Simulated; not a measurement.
A series in volume scale on LiAg

Periodic Kohn-Sham DFT of a crystal at fixed atoms, scaled to volume_scale times the given cell; pressure positive in compression, energy less spherical unpolarised free atoms, largest_vzz the field gradient of largest size among the nuclei. The results are calculated, by an electronic-structure code.

The cell before it is scaled or strained (space group Pm-3m, No. 221):
```
CELL_PARAMETERS angstrom
3.16800 0.00000 0.00000
0.00000 3.16800 0.00000
0.00000 0.00000 3.16800
ATOMIC_POSITIONS crystal
Li 0.00000 0.00000 0.00000
Ag 0.50000 0.50000 0.50000
```

Settings of every row: method all-electron LAPW; functional LDA; relativity scalar; k mesh 13x13x13; filling fermi-dirac; smearing width 0.05 eV; basis error target 0.5 meV/atom; nucleus gaussian.

Atom start moment: 0 on all atoms.

```
row  volume scale  V (Å³/atom)  pressure (GPa)  energy less free atoms (eV/atom)
  1          0.94       14.944          -2.762                           -3.1292
  2          0.96       15.261          -3.671                           -3.1228
  3          0.98       15.579          -4.467                           -3.1147
  4          0.99       15.738          -4.826                           -3.1101
  5             1       15.897          -5.163                           -3.1052
  6          1.01       16.056               ?                                 ?
  7          1.02       16.215          -5.771                           -3.0943
  8          1.04       16.533          -6.301                           -3.0823
  9          1.06       16.851          -6.762                           -3.0693
```

Question: what pressure and energy less free atoms should row 6 give?

Worked fit of pressure. Take u = (V_r/V)^(2/3) − 1 with V_r = 15.817 Å³ an atom, which is twice the finite (Eulerian) strain; such expansions in the strain, on which the Birch-Murnaghan equation of state is built, carry the rest volume and the bulk modulus. The shown rows have u = 0.03858, 0.02414, 0.01016, 0.00334, -0.00336, -0.01643, -0.02908, -0.04134. Least squares give pressure = −4.9966 + 50.19 × u + 190.94 × u² + 241 × u³ GPa; a parabola predicts inner rows, each left out in turn, worse (root mean square 0.0038 against 0.00074 GPa). The rows lie off it by 0.000, -0.001, 0.000, 0.001, 0.000, 0.000, 0.000, 0.000. The withheld row has u = -0.00995, so the fit gives −4.9966 + 50.19 × (-0.00995) + 190.94 × (-0.00995)² + 241 × (-0.00995)³ = -5.477 GPa.

The calculation gave -5.477 GPa. The fit meets it to the printed digit.

Worked fit of energy less free atoms. Take u = (V_r/V)^(2/3) − 1 with V_r = 15.817 Å³ an atom, which is twice the finite (Eulerian) strain; such expansions in the strain, on which the Birch-Murnaghan equation of state is built, carry the rest volume and the bulk modulus. The shown rows have u = 0.03858, 0.02414, 0.01016, 0.00334, -0.00336, -0.01643, -0.02908, -0.04134. Least squares give energy less free atoms = −3.10769 − 0.7372 × u + 4.649 × u² eV/atom; a straight line predicts inner rows, each left out in turn, worse (root mean square 0.0024 against 3.1e-05 eV/atom). All shown rows lie on it to the printed digit. The withheld row has u = -0.00995, so the fit gives −3.10769 − 0.7372 × (-0.00995) + 4.649 × (-0.00995)² = -3.0999 eV/atom.

The calculation gave -3.0999 eV/atom. The fit meets it to the printed digit.

Timing: 8 timed runs behind this (inputs of 2 atoms) needed 12 to 18 s of wall time each (median 12 s), on one thread of Arm Neoverse V2. Launch command: `dft run input.yaml --threads 1 --pin off --max-ram 3072MiB --backend cpu --events-out ev --progress --plain --runs-dir out`. The hosts were shared with other jobs. The program was a development build.
